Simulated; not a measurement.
Method: DFT PBE, scalar-relativistic, plane waves, PAW. Settings: cutoff 420 eV, Γ-centred meshes no coarser than 0.19 Å⁻¹ for metals and 0.3 Å⁻¹ for insulators (2π included), Gaussian smearing.

Temperature and zero-point effects are left out. Only the structures computed here compete, so a lower one can exist. The k mesh leaves about 4 meV/atom of noise in metals. No run is spin-polarised.

6 distinct structures were compared, and 2 of them are shown here.

Question: Which of these relaxed structures of MoP₂ is the lowest in energy?
A.

Space group Cmc2_1 (No. 36). a = 3.161 Å, b = 11.225 Å, c = 5.007 Å, α = 90.00°, β = 90.00°, γ = 90.00°
```tsv
atom	site	symmetry	x	y	z
Mo	4a	m..	0.5000	0.5933	0.4984
P	4a	m..	0.5000	0.9306	0.3800
P	4a	m..	0.0000	0.7019	0.1966
```

B.

Space group Fm-3m (No. 225). a = 5.841 Å, b = 5.841 Å, c = 5.841 Å, α = 90.00°, β = 90.00°, γ = 90.00°
```tsv
atom	site	symmetry	x	y	z
Mo	4a	m-3m	0.0000	0.0000	0.0000
P	8c	-43m	0.2500	0.7500	0.7500
```

Answer: A. The Cmc2_1 (No. 36) one; the other lies 701 meV/atom higher.

Time and hardware: 9 of the runs behind this (PBE cell relaxation) took 2.9 s to 6.4 min of wall time each (median 84 s), on 1 to 4 threads of various Arm Neoverse and Intel Xeon processors (where recorded). Some hosts were shared, so the times are rough. The program was a development build.
